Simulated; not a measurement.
A crystal relaxed with r2SCAN+rVV10 in a plane-wave code has space group I4/mmm (No. 139) and a = 4.890 Å, c = 11.753 Å.

```
atom  site       x       y       z
  Xx    4e  0.0000  0.0000  0.1111
   I    4e  0.0000  0.0000  0.3467
```

The r2SCAN gap is indirect, 1.71 eV (k = (0.195, -0.198, 0.198) to Γ–M (0.62 of the way from Γ)), below the direct gap of 2.20 eV at Γ–M (0.62 of the way from Γ). The PBE gap is indirect, 1.40 eV (S₀–Γ (0.30 of the way from S₀) to Γ–M (0.60 of the way from Γ)), below the direct gap of 1.94 eV at Γ–M (0.60 of the way from Γ). LDA gives an indirect gap of 1.26 eV, from k = (0.195, -0.198, 0.198) to Γ–M (0.62 of the way from Γ); the least direct gap is 1.80 eV at Γ–M (0.62 of the way from Γ). Meshes: r2SCAN 8×8×8, PBE 8×8×8, LDA 8×8×8.

**Question.** Which element is Xx?
A. Mg
B. Zn
C. Hg
D. Cd

**Answer.** C. Xx is Hg: a 4-atom cell of HgI started from a crystallographic database. Hg has 1 Hg at 2.61 Å and 1 I at 2.77 Å; I has 1 Hg at 2.77 Å.

Calculated for a static, non-magnetic cell.

Spin-orbit coupling is left out; in compounds of Pb, Bi, Tl or Hg it can lower a gap by up to about 1 eV, split its edges or invert the bands.

Where an edge lies off the special points, it is a point of the mesh or the k point where a search put PBE's edge or least direct gap, reused for the other functionals, whose own edges may lie a little apart; PBE's own value is read along its path and can be a few hundredths of an eV high.

Coordinates of k points refer to the reciprocal vectors of the primitive cell of the runs.

Time and hardware: 5 timed runs behind this (inputs of 4 atoms) needed 20 s to 3.2 min of wall time each (median 57 s), on 2 threads (processor not recorded). For example: LDA single point, 20 s; PBE band structure, 29 s; r2SCAN single point, 58 s; r2SCAN+rVV10 relaxation, 3.2 min. Launch command: `dft run input.yaml --threads 2 --pin off --max-ram 2211MiB --backend cpu --events-out ev --progress --plain --runs-dir out`. Each time covers all that its run computed. The program was a development build.
